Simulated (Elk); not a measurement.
## Sb: single point with PBE

Crystal: Sb.

```
CELL_PARAMETERS angstrom
-1.57654 1.57654 2.71194
1.57654 -1.57654 2.71194
1.57654 1.57654 -2.71194
ATOMIC_POSITIONS crystal
Sb 0.00000 0.00000 0.00000
```

This isn't the form of Sb at room conditions, which is rhombohedral.

```yaml
Program: Elk 11.2.3 (patched build)
Task: single point
Functional: PBE
Potentials_or_basis: APW+lo converged
rgkmax: 10
k_mesh: 12 × 12 × 12
Occupations: fermi-dirac, width 0.05 eV
Spin: no spin polarisation
tasks: "[0, 33, 43, 53]"
Muffin-tin_radii: Sb 2.6 bohr
gmaxvr: 20
lmaxapw: 10
lmaxo: 10
nrmtscf: 1.5
nxlo: 2
lorbcnd: yes
nempty: 8
epspot: 1e-06
epsengy: 1e-05
maxscl: 120
tforce: yes
tshift: no
```

The band gap on the k mesh is none (metal or under the smearing width) and the density of states at the Fermi level is 0.67 states/eV per cell.

Levels at points of the mesh, in eV from the Fermi level:
```tsv
k point	band 6	band 7	band 8	band 9	band 10	band 11
(0.00, 0.00, 0.00)	-12.95	4.64	5.43	5.43	9.91	10.56
(0.50, 0.00, 0.00)	-9.12	-5.80	1.77	5.37	6.22	10.41
(0.50, 0.50, 0.00)	-6.65	-4.40	-1.02	0.59	3.49	4.41
(0.50, 0.50, 0.50)	-9.27	-5.67	2.11	2.11	6.01	6.18
```

It took 63 s on 2 threads of Arm Neoverse V2 (shared host), peak memory 0.15 GiB.

Caveat: some core charge leaks from the spheres. The run has no spin-orbit coupling, so splittings on Sb are missing.
